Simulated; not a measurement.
**Y2HfO5 — coordination and 17O quadrupole coupling**

Cell: a computed structure from the Materials Project (it need not be an observed phase), atoms as given.

Space group Cmcm (No. 63); a = 4.0818, b = 11.1742, c = 10.8072 Å.

```
site  Wyckoff  site symmetry       x       y       z
   Y       8f            m..  0.5000  0.6394  0.5665
  Hf       4c            m2m  0.5000  0.6767  0.2500
  O7       8f            m..  0.5000  0.5487  0.1194
  O8       8f            m..  0.5000  0.7905  0.4118
 O11       4c            m2m  0.5000  0.7664  0.7500
```

One atom of each set is listed; the run and its k-mesh use a cell of 16 atoms with edges of 5.95, 5.95, 10.81 Å.

Method: Kohn–Sham DFT, PBE, plane waves and PAW, scalar-relativistic, 420 eV cutoff, Γ-centred 6×6×3 k-points, Fermi–Dirac smearing 0.02 eV.

Q(17O) = -25.58 mb.

Question: Rank these O sites by |C_Q|, smallest first.
A. O8: 1 Hf at 2.16 Å, 3 Y at 2.20–2.38 Å
B. O7: 1 Hf at 2.01 Å, 2 Y at 2.18–2.25 Å
C. O11: 2 Hf at 2.14 Å, 2 Y at 2.44 Å

Answer: A (0.691 MHz, η = 0.68), C (0.935 MHz, η = 0.97), B (1.12 MHz, η = 0.55).

At O7 V_zz stands upright on the plane through its three neighbours (within 1°). Like point charges on the first shell alone (each adding as 1/d³) would give the same order, so the shape of the shell goes a long way to explain it.

The largest force is 0.4 eV/Å, so the atoms aren't at the calculated equilibrium and relaxing them would move these values. Without spin–orbit coupling the gradients at and beside Hf can be off by some per cent, at some sites by more.

The run behind this (16 atoms in its input) took 58 s (wall time) on one thread of Intel Xeon Platinum 8375C (Ice Lake). Command: `dft run input.yaml --threads 1 --pin off --max-ram 2560MiB --backend cpu --events-out ev --progress --plain --runs-dir out`. The host was shared with other jobs. The program was a development build.
